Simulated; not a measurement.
Crystal: Li.

```
Li
1.0
    -1.75465    1.75465    1.75465
     1.75465   -1.75465    1.75465
     1.75465    1.75465   -1.75465
Li
1
Direct
  0.00000 0.00000 0.00000
```

| Quantity | Value |
| --- | --- |
| Program | unnamed code |
| Task | relaxation of cell and atoms |
| Functional | RPBE |
| Dispersion | D3(BJ) |
| Potentials or basis | built-in PAW |
| Cutoff | 420 eV (not typed: the program's choice for these potentials) |
| k mesh | 11 × 11 × 11 |
| Occupations | fermi-dirac, width 0.05 eV |
| Spin | no spin polarisation |

At the start: volume 21.61 Å³/atom.

Task: Where does the relaxation end?

Result: It ends after 7 steps and the volume is 11.93 Å³/atom (-44.8 %); space group Im-3m (No. 229, to 0.05 Å).

Step by step:
```csv
step,energy change (eV),largest force (eV/Å),volume (Å³)
1,0.0000,0.0000,21.61
2,-0.1495,0.0000,18.60
3,-0.2758,0.0000,15.88
4,-0.3589,0.0000,13.45
5,-0.3775,0.0000,11.77
6,-0.3778,0.0000,11.93
7,-0.3774,0.0000,11.93
```

Final structure:
```xyz
1
Lattice="-1.4395 1.4395 1.4395 1.4395 -1.4395 1.4395 1.4395 1.4395 -1.4395" Properties=species:S:1:pos:R:3 pbc="T T T"
Li    0.0000    0.0000    0.0000
```

The cell as given is a measured one (21.61 Å³/atom); RPBE+D3(BJ) puts the equilibrium volume -44.8 % from it, thermal expansion not counted.

Caveat: the potentials were made for another functional, which shifts forces and pressure; the volume moved by over 15 %; the plane-wave basis is chosen anew once the cell has moved, so the energies of steps on either side of that aren't comparable; the volume moved by -45 % from the deposited cell, more than functionals usually miss.

Cost: the RPBE+D3(BJ) cell relaxation behind this took 0.77 s on 2 threads of AMD EPYC 9B45 (Zen 5), with a peak memory of 0.32 GiB. The command was `dft run input.yaml --threads 2 --pin off --max-ram 5120MiB --backend cpu --events-out ev --progress --plain --runs-dir out`. The host was shared, so the time is rough. The program was a development build.
